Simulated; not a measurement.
SrO: the effect of functional

Crystal: SrO.

```
CELL_PARAMETERS angstrom
3.50526 0.00000 0.00000
-1.75263 3.03565 0.00000
0.00000 0.00000 6.13328
ATOMIC_POSITIONS crystal
Sr 0.66667 0.33333 0.75000
Sr 0.33333 0.66667 0.25000
O 0.00000 0.00000 0.50000
O 0.00000 0.00000 0.00000
```

Measurements of this composition are mostly on another form, of space group No. 225.

The cell isn't the ideal one: volume scaled by 0.96.

Alike in all runs:

| Quantity | Value |
| --- | --- |
| Program | unnamed code |
| Task | single point |
| Potentials or basis | all-electron LAPW, scalar-relativistic |
| Cutoff | 204 eV (chosen from the basis error) |
| Basis error allowed | 0.002 eV/atom |
| k mesh | 9 × 9 × 5 |
| Occupations | fermi-dirac, width 0.05 eV |
| Spin | no spin polarisation |

```tsv
functional	gap on the mesh (eV)	pressure (GPa)
LDA	2.97	-2.2
PBEsol	?	?
r2SCAN	3.58	3.5
```

What does the run with functional PBEsol give?

gap on the mesh 3.03 eV; pressure 1.2 GPa.

Caveats: an odd mesh through Γ misses points on the zone boundary, where band edges often lie.

Wall-clock times with 4 atoms in the input: PBEsol single point, 12 s; LDA single point, 13 s; r2SCAN single point, 15 s. They ran on 2 threads of Intel Xeon at 2.7 GHz. This isn't a like-for-like benchmark. The hosts were shared, and the program was a development build.
